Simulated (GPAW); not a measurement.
Runs of GPAW 26.7.0 on MgB2. It takes space group P6/mmm (No. 191, hexagonal). Conventional cell: a = 3.085 Å, b = 3.085 Å, c = 3.523 Å, α = 90.00°, β = 90.00°, γ = 120.00°. Mg (site symmetry 6/mmm) has 12 B at 2.51 Å as nearest neighbours. Around B (site symmetry -6m2) lie 3 B at 1.78 Å. 

| task | level | potentials or basis | cell | optimizer | fmax | max steps | target pressure | band path | gap on the mesh (eV) | pressure (GPa) | V0 of scaled cells (Å³/atom) | relaxed volume (Å³/atom) | B0 (GPa) |
| --- | --- | --- | --- | --- | --- | --- | --- | --- | --- | --- | --- | --- | --- |
| relaxation of cell and atoms | PBEsol+D3 | PAW data sets generated in the run's folder for this functional, pw | relaxed to -1 GPa | BFGS | 0.01 eV/Å | 60 | -1 GPa | - | none | -1.1 | - | - | - |
| relaxation of cell and atoms | PBEsol+D4 | PAW data sets generated in the run's folder for this functional, pw | relaxed | BFGS | 0.01 eV/Å | 40 | - | - | none | -0.1 | - | 9.31 | - |
| equation of state | optPBE-vdW | GPAW PAW data sets (gpaw-data 1.2.1), pw | as given | - | - | - | - | - | - | - | (a) | - | 150 |
| equation of state | LDA | PAW data sets generated in the run's folder for this functional, pw | as given | - | - | - | - | - | - | - | 9.20 | - | 165 |
| band structure | PBEsol | PAW data sets generated in the run's folder for this functional, pw | as given | - | - | - | - | GMKGALHA,LM,KH | - | -3.3 | - | - | - |
| relaxation of cell and atoms | RPBE+D3(BJ) | the program's PAW data sets (release 1.2.1) made for this functional, pw | relaxed to 1 GPa | BFGS | 0.02 eV/Å | 40 | 1 GPa | - | none | 0.9 | - | - | - |
| relaxation of cell and atoms | TASK | GPAW PAW data sets (gpaw-data 1.2.1), pw | relaxed | BFGS | 0.01 eV/Å | 100 | - | - | none | 0.0 | - | (b) | - |

Alike in all rows: no spin polarisation; k mesh 7 × 7 × 5; cutoff (eV) 800; smearing fermi-dirac 0.05 eV.

Problem. Fill in the values left out.

Solution. (a) 9.71; (b) 10.36.

Caveats: the real-space grid changes only in steps as the cell moves (some runs); pairwise dispersion overbinds metals, which lowers pressure and volume (some runs); the cell was scaled at fixed shape and fractional positions, which overstates the stiffness of a crystal with free parameters, most of all of layers and chains (some runs); the PAW data sets were made with another functional, which shifts forces and pressure a little (some runs).

A gap of «none» marks a metal or a gap under the smearing width.

Runs at the PBE level aren't shown here.

Wall-clock times with 3 atoms in the input: PBEsol band structure, 39 s; RPBE+D3(BJ) cell relaxation, 39 s; PBEsol+D3 cell relaxation, 44 s; LDA equation of state, 65 s; optPBE-vdW equation of state, 87 s; PBEsol+D4 cell relaxation, 1.8 min; TASK cell relaxation, 5.1 min. They ran on one thread of various Arm Neoverse and Intel Xeon processors. Each time covers all that its run computed. The hosts were shared, so the times are rough.
